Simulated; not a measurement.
# How far is PAW off for NiS?

```
Ni S
1.0
     3.42500    0.00000    0.00000
    -1.71250    2.96614    0.00000
     0.00000    0.00000    5.34000
Ni S
2 2
Direct
  0.00000 0.00000 0.00000
  0.00000 0.00000 0.50000
  0.33333 0.66667 0.25000
  0.66667 0.33333 0.75000
```

Atom numbers follow the list: Ni1, Ni2, S3, S4.

The cell is COD entry 1538654, as deposited and not checked against the literature; nothing was relaxed. It differs from other determinations.

All numbers are computed: DFT, PBE, PAW with the program's default frozen-core files, scalar-relativistic; DFT, PBE, all-electron PAW with datasets made for the crystal, scalar-relativistic; DFT, PBE, all-electron LAPW, scalar-relativistic.

For PAW: a Γ-centred 14×14×8 k mesh, Fermi–Dirac smearing of 0.03 eV, cutoff 420 eV, spin-polarised from start moments Ni1 1.5, Ni2 1.5 μB (the moments died away, and the run ended non-magnetic). The crystal-made all-electron datasets (AE datasets) take a cutoff of 300 eV at this cell. LAPW targets a basis error of 0.5 meV/atom. The runs share mesh, smearing and spin set-up. Plane-wave (PAW) pressures include the program's estimate of the Pulay term.

Stress and pressure are positive in compression.

In a metal, gradients converge slowly with the k mesh: the values move by tens of per cent from one mesh to another, at times in sign, so only the comparison on one mesh counts.

Levels count from the Fermi level.

```tsv
quantity	PAW	AE datasets	LAPW
pressure (GPa)	-1.76	-1.74	-1.74
stress xx (GPa)	-0.51	-0.49	-0.49
stress zz (GPa)	-4.26	-4.23	-4.23
highest filled level at Γ (eV)	-0.426	-0.426	-0.426
lowest empty level at Γ (eV)	1.542	1.543	1.543
highest filled level at A (eV)	-1.534	-1.534	-1.534
lowest empty level at A (eV)	0.579	0.579	0.579
highest filled level at K (eV)	-0.160	-0.159	-0.159
lowest empty level at K (eV)	2.794	2.797	2.797
field gradient Vzz at Ni1 (10²¹ V/m²)	0.51	0.61	–
field gradient Vzz at S3 (10²¹ V/m²)	-0.59	-0.59	–
```

PAW's pressure differs from the LAPW value by -0.03 GPa.

Time and hardware: 3 timed runs behind this (inputs of 4 atoms) took 92 s to 4.4 min of wall time each, on one thread (processor not recorded). The program was a development build.
